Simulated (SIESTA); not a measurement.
# SnS under changes of volume

One of the cells (24.389 Å³/atom); the others are scaled copies at fixed shape and fractional positions:

```xyz
2
Lattice="0.0000 2.9000 2.9000 2.9000 0.0000 2.9000 2.9000 2.9000 0.0000" Properties=species:S:1:pos:R:3 pbc="T T T"
Sn    2.9000    2.9000    2.9000
S     0.0000    0.0000    0.0000
```

Measurements of this composition are mostly on another form, of space group No. 62.

| Item | Value |
| --- | --- |
| Program | SIESTA 5.4.2 |
| Functional | LDA |
| Potentials or basis | PseudoDojo 0.4 standard (LDA files) |
| Basis | DZP (energy shift 0.003 Ry; two zetas on semicore shells) |
| Grid cutoff | 500 Ry |
| Energy shift | 0.003 Ry |
| k mesh | 8 × 8 × 8 |
| Occupations | fermi-dirac, width 0.05 eV |
| Spin | no spin polarisation |

| volume (Å³/atom) | energy over the lowest point (meV/atom) | pressure (GPa) | gap on the mesh (eV) |
| --- | --- | --- | --- |
| 22.926 | ? | ? | ? |
| 23.413 | 0.00 | 0.0 | 0.70 |
| 23.901 | 2.13 | -1.3 | 0.68 |
| 24.389 | 7.89 | -2.4 | 0.62 |
| 24.877 | 16.94 | -3.5 | 0.53 |
| 25.365 | 28.99 | -4.4 | 0.44 |
| 25.852 | 43.62 | -5.2 | 0.36 |

**Question.** What does the run at 22.926 Å³/atom give?

**Answer.** Energy over the lowest point 1.95 meV/atom; pressure 1.4 GPa; gap on the mesh 0.72 eV.

Worked out: A Birch-Murnaghan fit of order 3 (a polynomial in V^(-2/3)) to the other rows has its minimum at 23.39 Å³/atom, just outside them, with B0 = V·E''(V) = 64 GPa and B' = 4.1. It gives 1.94 meV/atom at 22.926 Å³/atom, against the run's 1.95, and -dE/dV = 1.4 GPa, against 1.4. A parabola through the other rows of the gap, of slope -0.615 eV per unit of ln V there, extrapolates to 0.73 eV, against the run's 0.72.

Energies are extrapolated to zero smearing.

Caveats: spin-orbit coupling is left out, which moves the levels of the heavy elements; the basis of atomic orbitals isn't converged, which shifts pressures, moduli and gaps.

A mesh can miss the band edges.

Timing: 7 timed runs behind this (LDA single point; inputs of 2 atoms) took 20 to 23 s of wall time each (median 21 s), on one thread of Intel Xeon 6975P-C (Granite Rapids). Launch command of the longest: `siesta < SnS.fdf > SnS.out 2>&1`. The hosts were shared, so the times are rough.
